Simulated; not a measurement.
**LaHg: one input, then a changed one**

The cell comes from COD entry 1537926, which wasn't checked; take it as a given geometry.

First run: DFT, r2SCAN, all-electron LAPW, scalar-relativistic.

Command: `dft run input.yaml --threads 1 --pin off --max-ram 2048MiB --backend cpu --events-out ev --progress --plain --runs-dir out` The run took about 46 s on 1 thread of a shared machine.

```yaml
crystal:
  lattice:
    - [3.864, 0.0, 0.0]
    - [0.0, 3.864, 0.0]
    - [0.0, 0.0, 3.864]
  atoms:
    - { symbol: La, position: [0.5, 0.5, 0.5] }
    - { symbol: Hg, position: [0.0, 0.0, 0.0] }
kpoints:
  mp_grid: { grid: [9, 9, 9] }
scf:
  occupations: { method: fermi_dirac, width: 0.05 }
hamiltonian:
  xc: r2scan
  pseudopotentials: { kind: all_electron, lapw: { basis_error: 0.001 } }
output:
  forces: true
  stress: true
relax:
  f_tol: 0.005
  max_steps: 80
  cell: {}
```

Result: converged; relaxed volume 29.719 Å³/atom; 27 SCF iterations in all.

Spin–orbit coupling is left out, though it moves levels of the heavy atoms by tenths of an eV or more.

A second run of a changed input logged this at its end:

```
   |
13 |   max_iter: 80
14 | hamiltonian:
15 |   xc: PBE-sol
   |       ^ hamiltonian.xc: unknown variant `PBE-sol`, expected one of `lda`, `lda-pw`, `pw92`, `pbe`, `pbesol`, `rpbe`, `revpbe`, `blyp`, `pbe0`, `revpbe0`, `b3lyp`, `b3lyp5`, `hse06`, `wpbeh`, `hiss`, `lc_wpbe`, `cam_b3lyp`, `hf`, `r2scan`, `r2scanh`, `r2scan0`, `r2scan50`
16 |   pseudopotentials: { kind: all_electron, lapw: { basis_error: 0.001 } …
17 | output:
   |
```

Q: What was wrong with the input?

A: An unknown functional, by this change (others could give a like log):
```diff
@@ -11,6 +11,7 @@
 scf:
   occupations: { method: fermi_dirac, width: 0.05 }
+  max_iter: 80
 hamiltonian:
-  xc: r2scan
+  xc: PBE-sol
   pseudopotentials: { kind: all_electron, lapw: { basis_error: 0.001 } }
 output:
```
